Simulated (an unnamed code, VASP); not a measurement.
## Two plane-wave programs on TaC

File INCAR:

```
PREC = Accurate ; ENCUT = 520
EDIFF = 1E-6 ; ISMEAR = 0
SIGMA = 0.15 ; LREAL = False
LASPH = True ; NELM = 100
ALGO = Fast ; ISIF = 2
LWAVE = False ; LCHARG = True
GGA = PE ; LELF = True
LVHAR = True ; NBANDS = 14
```

The input KPOINTS:

```
Automatic mesh
0
Gamma
  18 18 18
```

File POSCAR:

```
TaC
1.0
    0.0000000000      2.2270000000      2.2270000000
    2.2158650000      0.0000000000      2.2270000000
    2.2158650000      2.2270000000      0.0000000000
Ta C
1 1
Direct
    0.0000000000      0.0000000000      0.0000000000
    0.5000000000      0.5000000000      0.5000000000
```

Input for the unnamed code:

```yaml
crystal:
  lattice:
    - [0.0, 2.227, 2.227]
    - [2.215865, 0.0, 2.227]
    - [2.215865, 2.227, 0.0]
  atoms:
    - { symbol: Ta, position: [0.0, 0.0, 0.0] }
    - { symbol: C, position: [0.5, 0.5, 0.5] }
basis:
  ecutwfc: 420
kpoints:
  mp_grid: { grid: [18, 18, 18] }
hamiltonian:
  xc: pbe
scf:
  occupations: { method: gaussian, width: 0.15 }
output:
  forces: true
  stress: true
  eigenvalues: true
```

Change from the starting cell: strain -0.0050 x Voigt [1, 0, 0, 0, 0, 0], atoms carried along.

Alike in both runs: task single point; functional PBE; k mesh 18 × 18 × 18; occupations gaussian, width 0.15 eV; no spin polarisation.

|  | VASP | unnamed code |
| --- | --- | --- |
| version | VASP 6.6.1 | unnamed code |
| potentials or method | VASP PAW PBE potentials, release 64 (Ta_pv, C) | scalar-relativistic, plane waves, PAW |
| plane-wave cutoff (eV) | 520 | 420 |
| valence electrons in the cell | 15 | 17 |

The unnamed code gave:

```
gap on the k mesh at the Fermi level (eV)       : none
pressure (GPa)                                  : 6.7
largest component of the traceless stress (GPa) : 2.05
```

**Question.** What did VASP give for the same quantities?

**Answer.** gap on the k mesh at the Fermi level (eV): none; pressure (GPa): 7.4; largest component of the traceless stress (GPa): 2.06.

A gap of «none» marks a metal or a gap that the smearing closes. The two sets of potentials don't hold the same shells in valence.

Spin-orbit coupling is left out, which matters for the levels of Ta.
